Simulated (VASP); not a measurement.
Crystal: SnS2 (Berndtite-2T).

```
CELL_PARAMETERS angstrom
3.63900 0.00000 0.00000
-1.81950 3.15147 0.00000
0.00000 0.00000 5.86800
ATOMIC_POSITIONS crystal
Sn 0.00000 0.00000 0.00000
S 0.66667 0.33333 0.75000
S 0.33333 0.66667 0.25000
```

| Quantity | Value |
| --- | --- |
| Program | VASP 6.6.1 |
| Task | relaxation of cell and atoms |
| Functional | vdW-DF-cx |
| Potentials or basis | VASP PAW PBE potentials, release 64 (Sn_d, S) |
| Cutoff | 600 eV |
| k mesh | 8 × 8 × 5 |
| Occupations | fermi-dirac, width 0.05 eV |
| Spin | no spin polarisation |

At the start: pressure 1.8 GPa; volume 22.43 Å³/atom.

Task: Where does the relaxation end?

Result: Over 3 steps the energy falls by 2.9 meV/atom and the volume is 22.85 Å³/atom (+1.9 %); space group P-3m1 (No. 164, to 0.05 Å).

Step by step:
```csv
step,energy change (eV),largest force (eV/Å),pressure (GPa),volume (Å³)
1,0.0000,0.2618,1.78,67.30
2,-0.0012,0.2079,-1.58,69.75
3,-0.0086,0.0107,-0.01,68.55
```

Final structure:
```
Sn S
1.0
     3.66142    0.00000    0.00000
    -1.83071    3.17088    0.00000
     0.00000    0.00000    5.90465
Sn S
1 2
Direct
  0.00000 0.00000 0.00000
  0.66667 0.33333 0.74888
  0.33333 0.66667 0.25112
```

Caveat: the PAW data sets were made with another functional, which shifts forces and pressure a little.

Cost: the vdW-DF-cx cell relaxation behind this (3 atoms in its input) needed 5.3 min of wall time on one MPI rank of Intel Xeon Platinum 8259CL (Skylake/Cascade Lake). Command: `mpirun -np 1 vasp_std > vasp.out`. The host was shared with other jobs.
